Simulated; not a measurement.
Input file:

```yaml
crystal:
  lattice:
    - [0.0, 2.7419932417, 2.7419932417]
    - [2.7419932417, 0.0, 2.7419932417]
    - [2.7419932417, 2.7419932417, 0.0]
  atoms:
    - { symbol: Sc, position: [0.0, 0.0, 0.0] }
    - { symbol: As, position: [0.5, 0.5, 0.5] }
basis:
  ecutwfc: 500
kpoints:
  mp_grid: { grid: [14, 14, 14] }
  band_path:
    path:
      - [[0.0, 0.0, 0.0], [0.5, 0.0, 0.5], [0.625, 0.25, 0.625]]
      - [[0.375, 0.375, 0.75], [0.0, 0.0, 0.0], [0.5, 0.5, 0.5], [0.5, 0.25, 0.75], [0.5, 0.0, 0.5]]
    npoints: 14
hamiltonian:
  xc: r2scan
scf:
  occupations: { method: gaussian, width: 0.1 }
  n_extra_bands: 6
output:
  forces: true
  stress: true
  eigenvalues: true
  populations: true
  dos: { projected: true, de: 0.02, nscf_kmesh: { grid: [21, 21, 21] } }
  bader: true
```

Run as
```bash
dft run input.yaml --threads 1 --pin off --max-ram 2560MiB --backend cpu --events-out ev --progress --plain --runs-dir out
```

Method: DFT r2SCAN, scalar-relativistic, plane waves, PAW.

From the run's log, abridged:

```
scf.n_extra_bands = 6 over 13 filled bands (N_el = 26.0): the run solves 19 bands
Pseudopotentials: kind: paw
Pseudopotential: Sc, paw, valence charge 11, recommended cutoff 500 eV (meta_gga)
Pseudopotential: As, paw, valence charge 15, recommended cutoff 500 eV (meta_gga)
Functional definition: r2SCAN
Crystal: 2 atoms, lattice volume = 41.232 Å³
Basis set: ecut = 500 eV, 1037 PW (Γ), exchange–correlation on 120×120×120 points (64 copies of the dense FFT grid, shifted against one another)
Bands: 19, of which v1, the nominal top of the filled ones, is band 13 counted from 1 (12 counted from 0)
Symmetry: 48 space group operations
Space group: Fm-3m (ITA 225), of the structure as read, at distance tolerance 3.5e-5 Å
k-points: 104 of 2744
Initial density: superposition of atomic densities (neutral atoms: chi_scale 0, normalization atom), corrected by the library's trained network
Initial wavefunctions: pseudopotential atomic-orbital guess
Functional: x = r2scan, c = r2scan; τ floored in thin density (d = 2e-4 eV/Å³)
SCF iter   1: F=—  HF=-7008.361894 eV  |F-HF|=—  |Δ(HF+E_count)|=         —  Δρ=1.41e-2  dr2=1.36e-1  dr2_τ=9.47e-3  ethr=1.77e-3  ⟨swp⟩=5.0  Hψ=8034  notcnv=0
SCF iter   2: F=—  HF=-7008.389731 eV  |F-HF|=—  |Δ(HF+E_count)|=   2.78e-2  Δρ=8.71e-3  dr2=4.72e-2  dr2_τ=4.48e-3  ethr=5.23e-4  ⟨swp⟩=3.1  Hψ=4397  notcnv=0  defer=121
SCF iter   3: F=—  HF=-7008.377403 eV  |F-HF|=—  |Δ(HF+E_count)|=   1.23e-2  Δρ=2.05e-3  dr2=1.19e-3  dr2_τ=5.48e-5  ethr=1.82e-4  ⟨swp⟩=2.7  Hψ=3390  notcnv=0  defer=121
SCF iter   4: F=—  HF=-7008.378198 eV  |F-HF|=—  |Δ(HF+E_count)|=   7.95e-4  Δρ=1.24e-3  dr2=1.08e-3  dr2_τ=2.08e-5  ethr=4.59e-6  ⟨swp⟩=2.0  Hψ=2597  notcnv=0  defer=121
SCF iter   5: F=—  HF=-7008.378042 eV  |F-HF|=—  |Δ(HF+E_count)|=   1.56e-4  Δρ=6.82e-4  dr2=3.40e-4  dr2_τ=1.94e-6  ethr=4.17e-6  ⟨swp⟩=1.2  Hψ=1881  notcnv=0  defer=121
SCF iter   6: F=—  HF=-7008.377975 eV  |F-HF|=—  |Δ(HF+E_count)|=   6.67e-5  Δρ=1.00e-4  dr2=6.36e-6  dr2_τ=5.08e-8  ethr=1.31e-6  ⟨swp⟩=2.0  Hψ=2148  notcnv=0  defer=121
SCF iter   7: F=—  HF=-7008.377975 eV  |F-HF|=—  |Δ(HF+E_count)|=   2.95e-7  Δρ=1.03e-5  dr2=5.88e-8  dr2_τ=1.23e-9  ethr=3.85e-10  ⟨swp⟩=7.0  Hψ=8993  notcnv=0
SCF iter   8: F=-7008.377975 eV  HF=-7008.377975 eV  |F-HF|=1.65e-9  |Δ(HF+E_count)|=   9.32e-9  Δρ=1.98e-6  dr2=2.58e-9  dr2_τ=7.48e-11  ethr=2.26e-10  ⟨swp⟩=2.1  Hψ=5711  notcnv=0
SCF 1 converged in 8 iterations: F = -7008.377975 eV  dr2 = 2.58e-9
SCF converged after 8 iterations
Free energy (F): -7008.377975 eV
Harris-Foulkes:  -7008.377975 eV  (|F-HF|=1.65e-9)
Internal energy: -7008.376926 eV  (E = F + TS)
E sigma→0 (E₀):  -7008.377451 eV
Entropy (-TS):   -0.001049 eV (-0.525 meV/atom)
Fermi energy:    10.974060 eV
--- Per-component energies (eV) ---
  E_band       = -385.770467
  E_kinetic    = 366.499873
  E_local      = -2434.185282  (includes V_loc(G=0)·N_el)
  E_nonlocal   = -590.176535
  E_hartree    = 1194.102896
  E_xc         = -176.908928
  E_vxc        = -229.133454  (∫ρ·V_xc dr)
  E_paw        = -2811.180203  (= ΣΔE_a)
  E_vpaw       = 99.364747  (= ΣTr[D̂ρ^β])
  E_aug_tail   = -0.000003  (compensation charges beyond the density's cutoff)
  E_vtau       = 13.654216  (kinetic-family band-sum trace: ∫τ·v_τ [+ j·A + Jᵃ·Aᵃ] dr)
  E_ewald      = -2554.832845
  E_core_change = -1.695900  (= ΣΔE_core)
  E_smearing   = -0.001049  (= −TS)
--- Forces (eV/Å), atoms counted from 1 ---
  atom   1  Sc     0.00000000     0.00000000     0.00000000
  atom   2  As     0.00000000     0.00000000     0.00000000
--- Stress (GPa, compression-positive) ---
       -0.455026       0.000000       0.000000
        0.000000      -0.455026       0.000000
        0.000000       0.000000      -0.455026
  P = ⅓ Tr σ = -0.4550 GPa (-4.550 kbar)
--- Band table (eV; the first three rows and the last of 104) ---
  k-point 0: bands = ["-40.9097", "-24.3523", "-24.3523", "-24.3351", "-24.3351", "-24.3351", "-18.5130", "-18.5130", "-18.5130", "-1.2432", "11.7112", "11.7112", "11.7112", "12.1000", "12.1000", "12.1000", "12.4037", "12.4037", "16.5771"]
  k-point 1: bands = ["-40.9093", "-24.3525", "-24.3525", "-24.3350", "-24.3350", "-24.3350", "-18.5176", "-18.5130", "-18.5130", "-1.1803", "10.9803", "11.1712", "11.1712", "12.1986", "12.1986", "12.4774", "12.9700", "12.9700", "16.9348"]
  k-point 2: bands = ["-40.9083", "-24.3529", "-24.3529", "-24.3350", "-24.3347", "-24.3347", "-18.5304", "-18.5132", "-18.5132", "-0.9967", "9.8766", "10.4960", "10.4960", "12.3656", "12.3656", "12.7489", "13.8402", "13.8402", "17.6832"]
  k-point 103: bands = ["-40.9005", "-24.3536", "-24.3512", "-24.3345", "-24.3335", "-24.3317", "-18.5708", "-18.5609", "-18.5416", "0.5411", "7.5344", "7.9716", "8.3695", "12.9822", "13.5820", "13.8517", "14.0512", "14.3334", "19.3411"]
--- Löwdin populations: 2 sites ---
  site symbol q [e]
     0     Sc     10.1892
     1     As     15.7548
  spilling = 0.002151 (of n_electrons = 26.000000)
--- Bader charges: 2 sites ---
  site symbol charge [e]  shift [e]
     0     Sc      1.6801     0.0000
     1     As     -1.6801     0.0000
  estimated error of the sums over rays = 3.3e-4 e
```

The run converged.

It took 26 s on 1 thread of AMD EPYC 7B13 (Zen 3) (shared host), peak memory 0.58 GiB.